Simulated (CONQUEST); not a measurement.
The system is BP.

```
CELL_PARAMETERS angstrom
3.20885 0.00000 0.00000
0.00000 3.20885 0.00000
0.00000 0.00000 4.53800
ATOMIC_POSITIONS crystal
P 0.49849 0.99955 0.75510
P 0.99849 0.49955 0.25510
B 0.49720 0.49063 0.49967
B 0.99720 0.99063 0.99967
```

The cell isn't the ideal one: atoms moved at random, drawn with an rms of 0.05 Å.

Base run:

```yaml
Program: CONQUEST 1.3
Functional: PBE
Potentials_or_basis: PseudoDojo NC PBE, DZP, grid cutoff 120 Ha
k_mesh: 8 × 8 × 6
Occupations: fermi-dirac, width 0.05 eV
Spin: no spin polarisation
```

Its results: band gap on the k mesh 0.88 eV; pressure 3.7 GPa; largest force 0.690 eV/Å.

Q: After a change of settings the same cell gave: band gap on the k mesh 0.47 eV; pressure 2.3 GPa; largest force 0.664 eV/Å. Which change was it?
A. potentials or basis from PseudoDojo NC PBE, DZP, grid cutoff 120 Ha to PseudoDojo NC PBE, DZP, multi-site functions of range 6.5 bohr, grid cutoff 120 Ha
B. potentials or basis from PseudoDojo NC PBE, DZP, grid cutoff 120 Ha to PseudoDojo NC PBE, SZ, grid cutoff 120 Ha
C. potentials or basis from PseudoDojo NC PBE, DZP, grid cutoff 120 Ha to PseudoDojo NC PBE, SZP, grid cutoff 120 Ha
D. potentials or basis from PseudoDojo NC PBE, DZP, grid cutoff 120 Ha to PseudoDojo NC PBE, DZP, multi-site functions of range 10 bohr, grid cutoff 120 Ha

A: A.

Caveats: the basis of atomic orbitals isn't converged, which shifts pressures, moduli and gaps; multi-site functions contract the basis, which raises the energy a little and makes forces and stress less exact (some runs).

Run times: 10 timed runs behind this (PBE single point) needed 12 s to 1.7 min of wall time each (median 39 s), on one thread of AMD EPYC 7R13 (Zen 3) or Intel Xeon 6975P-C (Granite Rapids). Launch command: `Conquest`. The hosts were shared, so the times are rough.
